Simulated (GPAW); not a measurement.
# AlP: equation of state with OLYP+D3

Crystal: AlP.

```xyz
2
Lattice="0.0000 2.7255 2.7255 2.7255 0.0000 2.7255 2.7255 2.7255 0.0000" Properties=species:S:1:pos:R:3 pbc="T T T"
P     1.3627    1.3627    1.3627
Al    0.0000    0.0000    0.0000
```

| Item | Value |
| --- | --- |
| Program | GPAW 26.7.0 |
| Task | equation of state |
| Functional | OLYP |
| Dispersion | D3 |
| Potentials or basis | PAW data sets generated in the run's folder for this functional |
| Cutoff | 600 eV |
| Basis | pw |
| k mesh | 8 × 8 × 8 |
| Occupations | fermi-dirac, width 0.05 eV |
| Spin | no spin polarisation |
| Eigensolver | davidson |
| Maxiter | 150 |
| Eos scales | [0.94, 0.96, 0.98, 1.0, 1.02, 1.04, 1.06] |

```json
{"Equilibrium volume": "19.92 Å³/atom", "Bulk modulus": "91 GPa", "Pressure derivative of the bulk modulus": "4.3"}
```

Energy against volume, from the lowest point:
```
volume (Å³/atom)  energy (meV/atom)
          19.031              12.14
          19.436               3.42
          19.841               0.00
          20.246               1.34
          20.651               6.97
          21.056              16.43
          21.461              29.36
```

Wall time 50 s on 1 thread of Intel(R) Xeon(R) Platinum 8488C (Sapphire Rapids), on a shared host, peak memory 0.23 GiB.
